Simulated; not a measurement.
Crystal: CrClO.

```xyz
6
Lattice="3.1901 0.0000 0.0000 0.0000 3.8666 0.0000 0.0000 0.0000 7.9525" Properties=species:S:1:pos:R:3 pbc="T T T"
Cr    1.5950    1.9333    7.1092
Cr    0.0000    0.0000    0.8433
Cl    1.5950    0.0000    2.5335
Cl    0.0000    1.9333    5.4190
O     0.0000    1.9333    0.4150
O     1.5950    0.0000    7.5375
```

The cell is a database's computed one.

Base run:

* Program: an electronic-structure code
* Functional: PBEsol
* Potentials or basis: built-in PAW
* Cutoff: 420 eV (not typed: the program's choice for these potentials)
* k mesh: 8 × 7 × 4
* Occupations: fermi-dirac, width 0.05 eV
* Spin: collinear spin, ferromagnetic start
* Starting moments: [3.0, 3.0, 0.0, 0.0, 0.0, 0.0] μB

Its results: band gap on the k mesh 0.59 eV, indirect (least direct gap 0.70 eV); pressure -2.6 GPa; largest force 0.247 eV/Å.

Q: The run is repeated on the same cell with these changes: spin from collinear spin, ferromagnetic start to no spin polarisation. What comes out?

A: Band gap on the k mesh none (metal or under the smearing width); pressure -9.0 GPa; largest force 0.796 eV/Å.

Caveats: this functional lacks dispersion, which binds the layers, so the pressure and a relaxed spacing across them are unreliable; the PAW data sets come from PBE, with cores solved anew for the run's functional, which leaves a small shift of forces and pressure; odd divisions of the mesh miss points on the zone boundary, where band edges often lie, so the gap on the mesh can be too wide (some runs); semilocal functionals often make such compounds metallic where correlation or magnetic order opens a gap, which also shifts bond lengths (some runs).

A k mesh can miss the band edges.

Of two timed runs behind this (PBEsol single point; inputs of 6 atoms), the shorter took 3 s of wall time and the longer 8.7 s, on 2 threads of Intel Xeon 6975P-C (Granite Rapids). Launch command: `dft run input.yaml --threads 2 --pin off --max-ram 5632MiB --backend cpu --events-out ev --progress --plain --runs-dir out`. The hosts were shared with other jobs. The program was a development build.
